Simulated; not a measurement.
A (111) slab of Al2Ru (Fddd (No. 70)), 18 planes, outer planes Al (top) and Al (bottom), with 18 atoms (Al12Ru6) in a surface cell of A = 22.735 Å², as cut from the bulk:

```xyz
18
Lattice="4.6716 0.0000 0.0000 1.2014 4.8667 0.0000 0.0000 0.0000 25.1939" Properties=species:S:1:pos:R:3 pbc="T T T"
Al    3.5895    1.4203    7.5000
Al    3.5519    4.0113    7.8409
Al    1.2161    2.0063    8.7677
Ru    1.2684    4.5750    9.0606
Ru    3.6042    2.5699    9.9873
Al    2.4551    0.2719   10.2802
Al    1.3208    3.1336   11.2069
Al    4.7533    0.8579   11.5478
Al    3.6189    3.7196   12.4746
Ru    2.4698    1.4216   12.7674
Ru    1.3354    4.2832   13.6942
Al    4.8580    1.9852   13.9870
Al    3.7236    4.8469   14.9138
Al    2.4845    2.5712   15.2547
Al    0.1487    0.5661   16.1814
Ru    4.8726    3.1348   16.4743
Ru    2.5369    1.1298   17.4010
Al    2.5892    3.6985   17.6939
```

Method: DFT PBE, scalar-relativistic, plane waves, PAW. Plane waves to 420 eV, a k mesh through Γ of 8×7×1 on the computed 18-atom cell and Gaussian smearing (0.05 eV); no spin polarisation. The cell repeats along c with a dipole correction in the vacuum.

Against the same 18 atoms in the bulk, the slab as cut lies 6.902 eV higher and the relaxed slab 6.367 eV higher.

Task: Work out the surface energy before and after relaxation.

Result: The slab has two faces, so γ = (E_slab − N·E_bulk)/(2A), the mean of both. As cut: 6.902/(2 × 22.735) = 0.1518 eV/Å², and 1 eV/Å² = 16.02 J/m², so γ = 2.43 J/m². Relaxed: 6.367/(2 × 22.735) = 0.1400 eV/Å² = 2.24 J/m². Relaxation recovers 8 % of the cost of cutting.

Task: What is the ideal work of this cut, per area?

Result: Griffith's ideal work is 2γ: 4.86 J/m² if the new faces stay rigid, 4.49 J/m² if they relax. Other cuts parallel to this plane can cost less. One thickness was run, 18 planes, so γ can still shift with it.

Wall-clock times, where recorded: PBE cell relaxation (6 atoms), 22 s on 4 threads of Arm Neoverse V2; PBE single point (18 atoms), 2.3 min on 2 threads of Intel Xeon at 2.5 GHz (Skylake/Cascade Lake); PBE relaxation (18 atoms), 21 min on 2 threads of Intel Xeon at 2.5 GHz (Skylake/Cascade Lake). Launch command of the longest: `dft run input.yaml --threads 2 --pin off --max-ram 5120MiB --backend cpu --events-out ev --progress --plain --runs-dir out`. The times give a sense of scale, and aren't a controlled comparison. The hosts were shared, and the program was a development build.
